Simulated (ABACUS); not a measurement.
# ThSi2 (P6/mmm) in ABACUS: reference runs

Aim: a first look at ThSi2 with PBE, on the cell as given and on a disturbed one.

Everything below comes from runs of ABACUS 3.10.1. Logs are shortened: lines on timing, memory, paths and dates and some standing lists are left out, and cuts for length are marked.

## Step 1: Starting point

Symmetry: P6/mmm, No. 191, hexagonal system. The conventional cell has a = 3.985 Å, b = 3.985 Å, c = 4.220 Å, α = 90.00°, β = 90.00°, γ = 120.00°. Th (site symmetry 6/mmm) is surrounded by 12 Si at 3.12 Å. Si (site symmetry -6m2) is surrounded by 3 Si at 2.30 Å.

## Step 2: Single point, PBE

Contents of INPUT:

```
INPUT_PARAMETERS
suffix              ThSi2
calculation         scf
basis_type          pw
pseudo_dir          ./
symmetry            1
dft_functional      pbe
ecutwfc             70
pseudo_rcut         10
nspin               1
nbands              19
ks_solver           dav
smearing_method     fd
smearing_sigma      0.00367493
scf_thr             1e-08
scf_nmax            100
mixing_type         broyden
mixing_beta         0.7
cal_force           1
cal_stress          1
out_chg             1
out_pot             2
out_elf             1
```

Contents of STRU:

```
ATOMIC_SPECIES
Th 232.0377 Th.upf
Si 28.0850 Si.upf

LATTICE_CONSTANT
1.8897261246

LATTICE_VECTORS
3.9850000000 0.0000000000 0.0000000000
-1.9925000000 3.4511112341 0.0000000000
0.0000000000 0.0000000000 4.2200000000

ATOMIC_POSITIONS
Direct

Th
0.0
1
0.0000000000 0.0000000000 0.0000000000 1 1 1

Si
0.0
2
0.6666666667 0.3333333333 0.5000000000 1 1 1
0.3333333333 0.6666666667 0.5000000000 1 1 1
```

Contents of KPT:

```
K_POINTS
0
Gamma
8 8 6 0 0 0
```

Potentials or basis: PseudoDojo NC SR 0.4.1 PBE standard, unnamed-code NC actinides, plane waves.

Launch:

```console
> OMP_NUM_THREADS=1 mpirun -np 4 abacus > log
```

running log:

```text
[... set-up lines left out ...]
 PW ALGORITHM --------------- ION=   1  ELEC=   1--------------------------------
 Notice: Threshold on eigenvalues was too large.
 hsover_error=0.3 > DRHO=0.0781233
 Origin diag ethr = 0.01
 New diag ethr = 0.000260411

 Density error is 0.0811756908284
                          Error Threshold = 0.000260410935711
----------------------------------------------------------
     Energy           Rydberg                 eV
----------------------------------------------------------
 E_KohnSham     -363.9643743420      -4951.9893600562
 E_Harris       -366.8990105629      -4991.9171342177
 E_Fermi        1.1629317743         15.8224985157
----------------------------------------------------------

 PW ALGORITHM --------------- ION=   1  ELEC=   2--------------------------------

 Density error is 0.0257805184298
                          Error Threshold = 0.000270585636095
----------------------------------------------------------
     Energy           Rydberg                 eV
----------------------------------------------------------
 E_KohnSham     -363.9822252657      -4952.2322343331
 E_Harris       -361.9375201316      -4924.4125937791
 E_Fermi        1.1606057267         15.7908510141
----------------------------------------------------------

 PW ALGORITHM --------------- ION=   1  ELEC=   3--------------------------------

 Density error is 0.00122161161564
                          Error Threshold = 8.59350614325e-05
----------------------------------------------------------
     Energy           Rydberg                 eV
----------------------------------------------------------
 E_KohnSham     -363.9883559763      -4952.3156469297
 E_Harris       -364.3425879394      -4957.1352200414
 E_Fermi        1.1636977558         15.8329202282
----------------------------------------------------------

 PW ALGORITHM --------------- ION=   1  ELEC=   4--------------------------------

 Density error is 7.66497991704e-06
                          Error Threshold = 4.07203871881e-06
----------------------------------------------------------
     Energy           Rydberg                 eV
----------------------------------------------------------
 E_KohnSham     -363.9886097534      -4952.3190997448
 E_Harris       -363.9575666009      -4951.8967359865
 E_Fermi        1.1629760838         15.8231013779
----------------------------------------------------------

 PW ALGORITHM --------------- ION=   1  ELEC=   5--------------------------------

 Density error is 1.19790274886e-06
                          Error Threshold = 2.55499330568e-08
----------------------------------------------------------
     Energy           Rydberg                 eV
----------------------------------------------------------
 E_KohnSham     -363.9886227389      -4952.3192764211
 E_Harris       -363.9738313185      -4952.1180288225
 E_Fermi        1.1630943938         15.8247110680
----------------------------------------------------------

 PW ALGORITHM --------------- ION=   1  ELEC=   6--------------------------------

 Density error is 4.77492374216e-08
                          Error Threshold = 3.99300916288e-09
----------------------------------------------------------
     Energy           Rydberg                 eV
----------------------------------------------------------
 E_KohnSham     -363.9886230635      -4952.3192808382
 E_Harris       -363.9910085311      -4952.3517367900
 E_Fermi        1.1631495587         15.8254616240
----------------------------------------------------------

 PW ALGORITHM --------------- ION=   1  ELEC=   7--------------------------------

 Density error is 2.7714825596e-09
                          Error Threshold = 1.59164124739e-10
----------------------------------------------------------
     Energy           Rydberg                 eV
----------------------------------------------------------
 E_KohnSham     -363.9886230733      -4952.3192809713
 E_KS(sigma->0) -363.9882200317      -4952.3137973085
 E_Harris       -363.9893897489      -4952.3297121272
 E_band         -43.9144820700       -597.4871808712
 E_one_elec     -168.8112044038      -2296.7942661344
 E_Hartree      84.6885526495        1152.2468714064
 E_xc           -42.5531373635       -578.9651359200
 E_Ewald        -237.3120278723      -3228.7957829978
 E_entropy(-TS) -0.0008060833        -0.0109673256
 E_descf        0.0000000000         0.0000000000
 E_exx          0.0000000000         0.0000000000
 E_Fermi        1.1631521134         15.8254963827
----------------------------------------------------------

 charge density convergence is achieved
 final etot is -4952.319281 eV
 EFERMI = 15.825496383 eV
The vacuum level is 12.156068136 eV

 STATE ENERGY(eV) AND OCCUPATIONS    NSPIN == 1
 1/40 kpoint (Cartesian) = 0.0000 0.0000 0.0000 (965 pws)
       1       -67.6325     0.00520833
       2       -67.6239     0.00520833
       3       -67.6239     0.00520833
       4       -67.6126     0.00520833
       5       -67.6126     0.00520833
       6       -23.4303     0.00520833
       7       -1.52386     0.00520833
       8       -1.10140     0.00520833
       9       -1.10140     0.00520833
      10        3.59548     0.00520833
      11        12.3399     0.00520833
      12        12.3399     0.00520833
      13        13.4829     0.00520833
      14        13.5278     0.00520833
      15        14.3524     0.00520833
      16        16.1809    4.26160e-06
      17        16.1809    4.26160e-06
      18        17.5886    2.52621e-18
      19        17.5886    2.52621e-18

 2/40 kpoint (Cartesian) = -0.031368 0.018110 0.0000 (968 pws)
       1       -67.6325      0.0312500
       2       -67.6239      0.0312500
       3       -67.6239      0.0312500
       4       -67.6126      0.0312500
       5       -67.6126      0.0312500
       6       -23.4239      0.0312500
       7       -1.49696      0.0312500
       8       -1.28136      0.0312500
       9       -1.13448      0.0312500
      10        3.88836      0.0312500
      11        11.2514      0.0312500
      12        12.3255      0.0312500
      13        13.3124      0.0312500
      14        13.7424      0.0312500
      15        15.1403      0.0312500
      16        16.1272    7.47291e-05
      17        16.3079    2.01511e-06
      18        17.1057    2.37249e-13
      19        17.5206    5.91213e-17

 3/40 kpoint (Cartesian) = -0.062735 0.036220 0.0000 (960 pws)
       1       -67.6325      0.0312500
       2       -67.6239      0.0312500
       3       -67.6239      0.0312500
       4       -67.6126      0.0312500
       5       -67.6126      0.0312500
       6       -23.4085      0.0312500
       7       -1.66384      0.0312500
       8       -1.43090      0.0312500
       9       -1.21284      0.0312500
      10        4.64164      0.0312500
      11        9.70456      0.0312500
      12        12.2557      0.0312500
      13        12.8555      0.0312500
      14        13.7308      0.0312500
      15        15.3460      0.0312479
      16        16.2281    9.93919e-06
      17        16.7757    1.74453e-10
      18        17.3504    1.77704e-15
      19        17.4337    3.35651e-16

 4/40 kpoint (Cartesian) = -0.094103 0.054330 0.0000 (955 pws)
       1       -67.6324      0.0312500
       2       -67.6239      0.0312500
       3       -67.6239      0.0312500
       4       -67.6126      0.0312500
       5       -67.6125      0.0312500
       6       -23.3930      0.0312500
       7       -1.99531      0.0312500
       8       -1.36319      0.0312500
       9       -1.28917      0.0312500
      10        5.67289      0.0312500
      11        8.24443      0.0312500
      12        12.1537      0.0312500
      13        12.4553      0.0312500
      14        13.0710      0.0312500
      15        15.5616      0.0310912
      16        16.5144    3.24135e-08
      17        17.1795    5.41957e-14
      18        17.4523    2.31578e-16
      19        18.0528    1.40968e-21

 5/40 kpoint (Cartesian) = 0.12547 0.21732 0.0000 (961 pws)
       1       -67.6324      0.0156250
       2       -67.6240      0.0156250
       3       -67.6239      0.0156250
       4       -67.6126      0.0156250
       5       -67.6125      0.0156250
       6       -23.3866      0.0156250
       7       -2.12167      0.0156250
       8       -1.33464      0.0156250
       9       -1.32022      0.0156250
      10        6.80043      0.0156250
      11        6.98220      0.0156250
      12        12.1059      0.0156250
      13        12.3006      0.0156250
      14        12.7927      0.0156250
      15        15.3241      0.0156243
      16        17.1100    1.08926e-13
      17        17.2612    5.28733e-15
      18        17.7728    1.90310e-19
      19        18.0435    8.48997e-22

 6/40 kpoint (Cartesian) = -0.031368 0.054330 0.0000 (958 pws)
       1       -67.6325      0.0312500
       2       -67.6239      0.0312500
       3       -67.6239      0.0312500
       4       -67.6126      0.0312500
       5       -67.6126      0.0312500
       6       -23.4130      0.0312500
       7       -1.54037      0.0312500
       8       -1.45042      0.0312500
       9       -1.21016      0.0312500
      10        4.40901      0.0312500
      11        10.2075      0.0312500
      12        12.0060      0.0312500
      13        12.9995      0.0312500
      14        14.0760      0.0312500
      15        15.4531      0.0312318
      16        16.0249    0.000568684
      17        16.2485    6.62233e-06
      18        17.3322    2.55854e-15
      19        17.6371    5.74767e-18

[... levels at 34 further k points ...]

------------------------------------------------------------------------------------------
 TOTAL-FORCE (eV/Angstrom)
------------------------------------------------------------------------------------------
                       Th1         0.0000000000         0.0000000000         0.0000000000
                       Si1         0.0000000000         0.0000000000         0.0000000000
                       Si2         0.0000000000         0.0000000000         0.0000000000
------------------------------------------------------------------------------------------

----------------------------------------------------------------
 TOTAL-STRESS (KBAR)
----------------------------------------------------------------
        90.6384704284         0.0000000000         0.0000000000
         0.0000000000        90.6384704274         0.0000000000
         0.0000000000         0.0000000000        25.9130009167
----------------------------------------------------------------
 TOTAL-PRESSURE: 69.063314 KBAR

 --------------------------------------------
 !FINAL_ETOT_IS -4952.3192809713218594 eV
 --------------------------------------------
```

Wall time 9.1 s (4 MPI ranks of AMD EPYC 9R45 (Zen 5), shared host); peak memory 0.32 GiB.

Results:

```
Free energy            : -4952.3193 eV
Pressure               : 6.9 GPa
Band gap on the k mesh : none (metal or under the smearing width)
```

Caveat: there are fewer bands than atomic start orbitals, so a level may be missed at k points of high symmetry; spin-orbit coupling is left out, which moves the levels of the heavy elements.

## Step 3: Single point, PBE (atoms moved at random, drawn with an rms of 0.05 Å)

Changes to INPUT since step 2:

```diff
@@ -20,4 +20,2 @@
 cal_stress          1
-out_chg             1
-out_pot             2
-out_elf             1
+kpar                4
```

Contents of STRU:

```
ATOMIC_SPECIES
Th 232.0377 Th.upf
Si 28.0850 Si.upf

LATTICE_CONSTANT
1.8897261246

LATTICE_VECTORS
3.9850000000 0.0000000000 0.0000000000
-1.9925000000 3.4511112341 0.0000000000
0.0000000000 0.0000000000 4.2200000000

ATOMIC_POSITIONS
Direct

Th
0.0
1
-0.0027070000 -0.0130680000 -0.0106580000 1 1 1

Si
0.0
2
0.6738730000 0.3299140000 0.4972490000 1 1 1
0.3410070000 0.6710830000 0.4949440000 1 1 1
```

KPT is that of step 2.

Potentials or basis: PseudoDojo NC SR 0.4.1 PBE standard, unnamed-code NC actinides, plane waves.

Launch:

```console
> OMP_NUM_THREADS=1 mpirun -np 4 abacus > log
```

Run time: 33 s. Hardware: 4 MPI ranks of AMD EPYC 9R45 (Zen 5), shared host; peak memory 0.68 GiB.

It converged, with:

- Free energy: -4952.3024 eV
- Pressure: 7.1 GPa
- Largest force: 0.481 eV/Å
- Band gap on the k mesh: none (metal or under the smearing width)

Forces on the atoms (eV/Å):
```
Th   0.075  0.258  0.340
Si  -0.180  0.185 -0.185
Si   0.105 -0.443 -0.155
```

Stress tensor (GPa, compression positive):
```
8.58 0.29 0.03
0.29 9.85 0.09
0.03 0.09 2.72
```

Levels at points of the mesh, in eV from the Fermi level:
| k point | band 13 | band 14 | band 15 | band 16 | band 17 | band 18 |
| --- | --- | --- | --- | --- | --- | --- |
| (0.00, 0.00, 0.00) | -2.42 | -2.21 | -1.47 | 0.29 | 0.43 | 1.75 |
| (0.50, 0.00, 0.00) | -3.52 | -3.02 | -0.49 | 1.29 | 1.44 | 1.95 |
| (0.00, 0.50, 0.00) | -3.47 | -3.00 | -0.55 | 1.28 | 1.45 | 1.94 |
| (0.50, 0.50, 0.00) | -3.56 | -3.03 | -0.44 | 1.30 | 1.43 | 1.95 |
| (0.00, 0.00, 0.50) | -2.85 | -1.28 | -1.12 | 0.11 | 0.24 | 0.31 |
| (0.50, 0.00, 0.50) | -3.78 | -1.61 | -0.30 | 1.97 | 2.22 | 2.35 |
| (0.00, 0.50, 0.50) | -3.83 | -1.58 | -0.26 | 1.98 | 2.22 | 2.35 |
| (0.50, 0.50, 0.50) | -3.74 | -1.64 | -0.34 | 1.96 | 2.21 | 2.35 |

Caveat: there are fewer bands than atomic start orbitals, so a level may be missed at k points of high symmetry; spin-orbit coupling is left out, which moves the levels of the heavy elements.
